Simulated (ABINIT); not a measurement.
The system is MnAu.

```
CELL_PARAMETERS angstrom
3.20776 0.00000 0.00000
0.00000 3.20776 0.00000
0.00000 0.00000 3.20776
ATOMIC_POSITIONS crystal
Au 0.00000 0.00000 0.00000
Mn 0.50000 0.50000 0.50000
```

The cell comes from a database or a generator and needn't be the stable form of this composition.

Base run:

| Property | Result |
| --- | --- |
| Program | ABINIT 10.8.3 (patched build) |
| Functional | PBE |
| Potentials or basis | JTH PAW PBE v2.0 |
| Cutoff | 707 eV |
| k mesh | 6 × 6 × 6 |
| Occupations | fermi-dirac, width 0.05 eV |
| Spin | collinear spin, ferromagnetic start |
| Starting moments | [0.0, 5.0] μB |

Its results: band gap on the k mesh none (metal or under the smearing width); pressure 1.1 GPa.

Question: After a change of settings the same cell gave: band gap on the k mesh none (metal or under the smearing width); pressure -17.2 GPa. Which change was it?
A. moments at the start from [0.0, 5.0] to [0.0, 4.0]
B. spin from collinear spin, ferromagnetic start to collinear spin, random start; moments at the start from [0.0, 5.0] to [0.0, 3.61]
C. spin from collinear spin, ferromagnetic start to no spin polarisation

Answer: C.

Run times: 4 timed runs behind this (PBE single point; inputs of 2 atoms) needed 34 to 71 s of wall time each, on one thread of Arm Neoverse V1. Launch command: `abinit run.abi > log 2>&1`. The hosts were shared, so the times are rough.
